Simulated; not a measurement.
A plane-wave DFT run (scalar-relativistic PAW potentials unless the input names others): input and command.

```yaml
crystal:
  lattice:
    - [4.3256265535, 0.0, 0.0]
    - [0.0, 5.5997101441, 0.0]
    - [0.0, 0.0, 4.9784945191]
  atoms:
    - { symbol: Cu, position: [0.5, 0.0, 0.2885495549] }
    - { symbol: Cu, position: [0.0, 0.5, 0.7114504451] }
    - { symbol: Cu, position: [0.0, 0.2448302494, 0.1515428895] }
    - { symbol: Cu, position: [0.0, 0.7551697506, 0.1515428895] }
    - { symbol: Cu, position: [0.5, 0.7448302494, 0.8484571105] }
    - { symbol: Cu, position: [0.5, 0.2551697506, 0.8484571105] }
    - { symbol: Sn, position: [0.0, 0.0, 0.6517783266] }
    - { symbol: Sn, position: [0.5, 0.5, 0.3482216734] }
basis:
  ecutwfc: "30 meV"
kpoints:
  mp_grid: { grid: [8, 8, 8] }
hamiltonian:
  xc: pbe
scf:
  occupations: { method: gaussian, width: 0.1 }
  max_iter: 100
output:
  forces: true
  eigenvalues: true
  stress: true
```

```bash
dft run input.yaml --threads 2 --pin off --max-ram 5120MiB --backend cpu --events-out ev --progress --plain --runs-dir out
```

**Question.** What will the program do with this input?

**Answer.** The program refuses it, because of a cutoff in the wrong unit (basis.ecutwfc: 420 → "30 meV"). With the sound run's settings it is accepted.

Abridged log:
```
Error: inconsistent input (basis.ecutwfc, kpoints): the smallest per-k basis holds n_pw = 0 plane waves (k-point 1, counted from 0 among those solved) but the deck needs at least 72 band(s) per channel, and no run solves more bands than the smallest per-k basis has plane waves; raise basis.ecutwfc until the smallest per-k basis, which caps the automatic band count, holds at least 72 plane waves
```